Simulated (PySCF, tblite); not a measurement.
# CHF₃: geometry, vibrations

Wanted: geometry, vibrations for CHF₃ (`FC(F)F`).

Computed with tblite 0.8.0 and PySCF 2.14.0 and routines of our own; the level stands in each step. Atoms count from 0.

**Experimental background.**

Trifluoromethane (CHF₃), free molecule: measured properties

The values refer to the CHF₃ molecule in the gas, except for one set of distances and angles taken in the dense fluid. The rotational constant perpendicular to the symmetry axis is 10348.74 MHz, from a compilation of rotational spectroscopy [11]. Reference works give the electric dipole moment as 1.651 D [10], 1.65 D [9] and 5.51 × 10⁻³⁰ C m [8], which are the same value within rounding.

For the geometry, an earlier gas-phase electron diffraction experiment, quoted in a later paper, gave C–F = 1.3284 ± 0.0031 Å, H–C = 1.091 ± 0.014 Å and an F–C–F angle of 108.58 ± 0.44° [6]. A compiled value of that angle is 108.6° [7].

The later paper itself combined neutron and hard X-ray diffraction on the fluid around its critical point, at tens of bar and between about 25 and 60 °C. It found C–F = 1.327 Å and H–C = 1.088 Å, with nonbonded distances of 2.153 Å for F···F and 1.995 Å for H···F [6]. Both bond lengths agree with the electron diffraction results within the uncertainties of the latter. The angles in the fluid, F–C–F = 108.4° and H–C–F = 111.0°, were not refined directly but derived from the maxima of the distance distributions [6]. The H–C–F angle is about half a degree wider than exact threefold symmetry would allow with that F–C–F angle, so the two are better not imposed together on a rigid model.

The compiled first ionisation energy is 13.86 eV [1]. X-ray photoelectron spectroscopy of the free molecule gives core-level binding energies of 299.1 ± 0.2 eV for C 1s, from work of 1970, and 694.1 ± 0.2 eV for F 1s [5]. The mean static polarisability, obtained from the dielectric constant, is 3.97 × 10⁻⁴⁰ C² m² J⁻¹ [8]; it includes the vibrational (atomic) contribution and is therefore larger than a purely electronic polarisability.

Two compiled standard enthalpies of formation of the gas, −697.51 kJ/mol [2] and −695.4 kJ/mol [4], differ by 2.1 kJ/mol. The CF₃ deformation ν₃ is listed at 697 cm⁻¹ [12], an old value but close to the modern one of roughly 700 cm⁻¹.

The remaining values are doubtful. An older compiled heat of formation, −164.5 kcal/mol [3], is some 7 to 9 kJ/mol less negative than the two above. The atomisation enthalpy from the same work, 444.6 kcal/mol [3], is tied to that heat of formation and is therefore likely to be about 2 kcal/mol too small. Zero-point energy, roughly 16 kcal/mol in this molecule, also lowers the atomisation enthalpy relative to a static electronic calculation. The C–F stretching mode ν₂ is listed at 1117 cm⁻¹ [12], an old value well below the modern one of roughly 1140 cm⁻¹, and is a poor reference for a computed frequency.

Sources

[1] a printed reference work, on gas-phase proton affinities and ionisation energies
[2] a printed reference work, on standard thermodynamic data of inorganic and organic substances
[3] a printed reference work, on atomization energies and formation heats of organic molecules
[4] a printed reference work, on standard thermodynamic properties of carbon compounds
[5] a printed reference work, on core-level binding energies of small gas molecules
[6] "The structure of fluid trifluoromethane and methylfluoride" (2000, arXiv:cond-mat/0006157)
[7] a printed reference work, on bond angles and electron pair repulsion in molecules
[8] a printed reference work, on molecular polarisabilities and hyperpolarisabilities of small molecules
[9] a printed reference work, on gas-phase electric dipole moments of small molecules
[10] a printed reference work, on electric dipole moments of small molecules
[11] a printed reference work, on rotational energy levels of symmetric rotor molecules
[12] a printed reference work, on photoelectron spectra of fluoromethanes and halogenated ethane

The runs below aren't set against these values.

### 1 The starting structure

5 atoms, charge 0, multiplicity 1; geometry from: start built from the parent or by distance geometry.

### 2 Optimising the geometry with GFN2-xTB

The job: settings as JSON, then the geometry in Å.

```
{"job": {"kind": "relax", "xc": "GFN2-xTB", "basis": "xTB"}, "charge": 0, "multiplicity": 1}
F      1.159900    -0.634700    -0.388100
C     -0.011900    -0.010300     0.035300
F     -1.096900    -0.727300    -0.336600
F     -0.060200     1.264700    -0.521300
H      0.026200     0.113400     1.176300
```

The run is started by

```console
$ OMP_NUM_THREADS=1 python redox_run.py task.json out
```

The driver reads the jobs from task.json and runs them one after another.

The program printed:

```text
step      E/eV     max force
  0    -458.17952    2.343
  1    -458.35097    1.198
  2    -458.40403    0.400
  3    -458.40809    0.148
  4    -458.40887    0.106
  5    -458.40969    0.022
  6    -458.40970    0.010
```

Along the way:

| step | energy from step 0 (eV) | largest force (eV/Å) |
| --- | --- | --- |
| 0 | 0.0000 | 2.3427 |
| 1 | -0.1714 | 1.1982 |
| 2 | -0.2245 | 0.3996 |
| 3 | -0.2286 | 0.1476 |
| 4 | -0.2293 | 0.1060 |
| 5 | -0.2302 | 0.0221 |
| 6 | -0.2302 | 0.0101 |

Distances of close pairs at the start and the end, largest changes first:

| bond | before (Å) | after (Å) | change (Å) |
| --- | --- | --- | --- |
| F0–C1 | 1.394 | 1.328 | -0.066 |
| C1–F3 | 1.392 | 1.328 | -0.064 |
| C1–H4 | 1.148 | 1.104 | -0.044 |
| C1–F2 | 1.353 | 1.328 | -0.025 |

The next job starts from the end point, and lists it.

### 3 Vibrational analysis with GFN2-xTB

The job: settings as JSON, then the geometry in Å.

```
{"job": {"kind": "ir", "xc": "GFN2-xTB", "basis": "xTB"}, "charge": 0, "multiplicity": 1}
F      1.099419    -0.606904    -0.382672
C      0.004435     0.006003     0.051416
F     -1.050994    -0.699763    -0.336710
F     -0.059662     1.204178    -0.517341
H      0.024045     0.102192     1.150937
```

The program printed:

```text
mode    cm-1     km/mol
  1     449.6     13.45
  2     450.4     13.43
  3     617.6     42.90
  4    1055.0    124.65
  5    1088.9    293.35
  6    1089.3    294.70
  7    1243.7     45.39
  8    1245.0     44.12
  9    2895.7     25.61
ZPE 60.622  H(298)-E 72.607  G(298)-E -5.415 kJ/mol  S 261.69 J/(mol K)
```

The strongest bands and the atoms that carry them (share of the mass-weighted mode):

| cm⁻¹ | km/mol | atoms |
| --- | --- | --- |
| 450 | 13.4 | F3 39 %, F0 27 %, F2 25 % |
| 618 | 42.9 | F2 25 %, F0 25 %, F3 25 %, C1 24 % |
| 1055 | 124.7 | C1 52 %, F3 15 %, F0 15 %, F2 15 % |
| 1089 | 293.4 | C1 58 %, F0 21 %, F2 11 % |
| 1089 | 294.7 | C1 58 %, F3 20 %, F2 12 % |
| 1244 | 45.4 | H4 84 %, C1 15 % |
| 1245 | 44.1 | H4 84 %, C1 14 % |
| 2896 | 25.6 | H4 94 % |

### 4 Optimising the geometry at PBE0-D3(BJ)/def2-SVP

The job: settings as JSON, then the geometry in Å.

```
{"job": {"xc": "PBE0", "basis": "def2-SVP", "d3": "d3bj", "grid": 1, "kind": "geom"}, "charge": 0, "multiplicity": 1}
F      1.099419    -0.606904    -0.382672
C      0.004435     0.006003     0.051416
F     -1.050994    -0.699763    -0.336710
F     -0.059662     1.204178    -0.517341
H      0.024045     0.102192     1.150937
```

The program printed:

```text
step   0  E = -337.65529643  max force = 0.003211
step   1  E = -337.65530336  max force = 0.002523
step   2  E = -337.65532518  max force = 0.000148
step   3  E = -337.65532965  max force = 0.000204
optimisation converged
```

It took 3.6 s on 1 thread of Arm Neoverse V1, shared host.

Step by step:

| step | energy from step 0 (eV) | largest force component (eV/Å) |
| --- | --- | --- |
| 0 | 0.0000 | 0.1651 |
| 1 | -0.0002 | 0.1297 |
| 2 | -0.0008 | 0.0076 |
| 3 | -0.0009 | 0.0105 |

Distances of close pairs at the start and the end, largest changes first:

| bond | before (Å) | after (Å) | change (Å) |
| --- | --- | --- | --- |
| C1–H4 | 1.104 | 1.103 | -0.001 |
| C1–F3 | 1.328 | 1.327 | -0.000 |
| F0–C1 | 1.328 | 1.328 | -0.000 |
| C1–F2 | 1.328 | 1.328 | -0.000 |

The next job starts from the end point, and lists it.

| at the end point | value |
| --- | --- |
| point group (found at 0.08 Å tolerance) | C3v |
| rotational constants (GHz, main isotopes) | 10.426, 10.424, 5.718 |
| dipole moment (D) | 1.50 |

### 5 Harmonic vibrations (CHF3): PBE0-D3(BJ)/def2-SVP

The job: settings as JSON, then the geometry in Å.

```
{"job": {"xc": "PBE0", "basis": "def2-SVP", "d3": "d3bj", "grid": 2, "kind": "hessian"}, "charge": 0, "multiplicity": 1}
F      1.093976    -0.615787    -0.387668
C      0.004663     0.005413     0.048346
F     -1.061182    -0.686886    -0.335459
F     -0.048296     1.209793    -0.507323
H      0.028082     0.093173     1.147734
```

The program printed:

```text
coarse grid: 4968 points
cycle   1  E = -337.4947655145  dE =  5.901e-01  |g| = 8.349e-01  |ddm| = 2.171e+00
cycle   2  E = -337.3936865395  dE =  1.011e-01  |g| = 1.169e+00  |ddm| = 1.200e+00
cycle   3  E = -337.6132123274  dE = -2.195e-01  |g| = 2.228e-02  |ddm| = 7.078e-01
cycle   4  E = -337.6132815561  dE = -6.923e-05  |g| = 7.263e-03  |ddm| = 1.617e-02
cycle   5  E = -337.6132894235  dE = -7.867e-06  |g| = 1.571e-03  |ddm| = 5.912e-03
final grid: 51392 points
cycle   6  E = -337.6553690589  dE = -1.541e-05  |g| = 4.964e-03  |ddm| = 1.013e-02
cycle   7  E = -337.6553670774  dE =  1.982e-06  |g| = 6.242e-03  |ddm| = 7.444e-03
cycle   8  E = -337.6553738593  dE = -6.782e-06  |g| = 4.868e-04  |ddm| = 3.900e-03
cycle   9  E = -337.6553739011  dE = -4.181e-08  |g| = 6.564e-05  |ddm| = 4.124e-04
cycle  10  E = -337.6553739017  dE = -6.087e-10  |g| = 1.737e-05  |ddm| = 4.263e-05
cycle  11  E = -337.6553739017  dE = -3.291e-11  |g| = 9.631e-06  |ddm| = 1.526e-05
converged SCF energy = -337.6553739017

mode    cm-1
  1     520.2
  2     520.4
  3     719.9
  4    1179.1
  5    1216.3
  6    1217.1
  7    1424.1
  8    1424.4
  9    3139.8
ZPE 67.955  H(298)-E 79.412  G(298)-E 2.171 kJ/mol  S 259.07 J/(mol K)
```

Run time: 15 s. Hardware: 1 thread of Arm Neoverse V1, shared host; peak memory 0.85 GiB.

Zero-point energy 67.95 kJ/mol (xTB gave 60.62).

### 6 Summary of results

| quantity | value |
| --- | --- |
| strongest single infrared mode (GFN2-xTB) | 1089 cm⁻¹, 295 km/mol |
| zero-point energy (GFN2-xTB) | 14.5 kcal/mol |
| point group | C3v |
| rotational constants (main isotopes) | 10.43, 10.42, 5.72 GHz |

What this shows: All 9 modes are real, so the xTB geometry is a minimum. GFN2-xTB is a fitted tight-binding method: band positions and strengths are rough. Its intensities can rank the bands wrongly. With PBE0/def2-SVP, its start was all but relaxed already: 3 steps gained 0.9 meV.
